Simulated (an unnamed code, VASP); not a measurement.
One calculation of AgCl, two programs

```
Ag Cl
1.0
     0.00000    3.02934    3.02934
     3.02934    0.00000    3.02934
     3.02934    3.02934    0.00000
Ag Cl
1 1
Direct
  0.00000 0.00000 0.00000
  0.75000 0.75000 0.75000
```

Alike in both runs: functional PBE; k mesh 8 × 8 × 8; occupations gaussian, width 0.02 eV; no spin polarisation.

The unnamed code relaxed the structure, and its values are those at the end. VASP's run is a single point on that final structure, the one shown.

|  | VASP | unnamed code |
| --- | --- | --- |
| version | VASP 6.6.1 | unnamed code |
| potentials or method | VASP PAW PBE potentials, release 64 (Ag, Cl) | scalar-relativistic, plane waves, PAW |
| plane-wave cutoff (eV) | 520 | 420 |
| valence electrons in the cell | 18 | 26 |

```csv
,VASP,unnamed code,unnamed code less VASP
gap on the k mesh at the Fermi level (eV),1.29,1.29,+0.001
least direct gap on the mesh (eV),1.29,1.29,+0.001
pressure (GPa),-0.1,0.0,+0.10
```

The two sets of potentials don't hold the same shells in valence.

A k mesh can miss the band edges.

Time and hardware:

|  | unnamed code | VASP |
| --- | --- | --- |
| wall time | 18 s | not given |
| run on | 1 thread | 1 core |
| processor | Arm Neoverse N1 | Intel Xeon 6975P-C (Granite Rapids) |
| launch command | `dft run input.yaml --threads 1 --pin off --max-ram 2560MiB --backend cpu --events-out ev --progress --plain --runs-dir out` | `mpirun -np 1 vasp_std > vasp.out` |

Each time is that of a single run on a shared host, so it is rough. The unnamed code's time covers its whole relaxation, of 4 steps. The unnamed code was a development build.
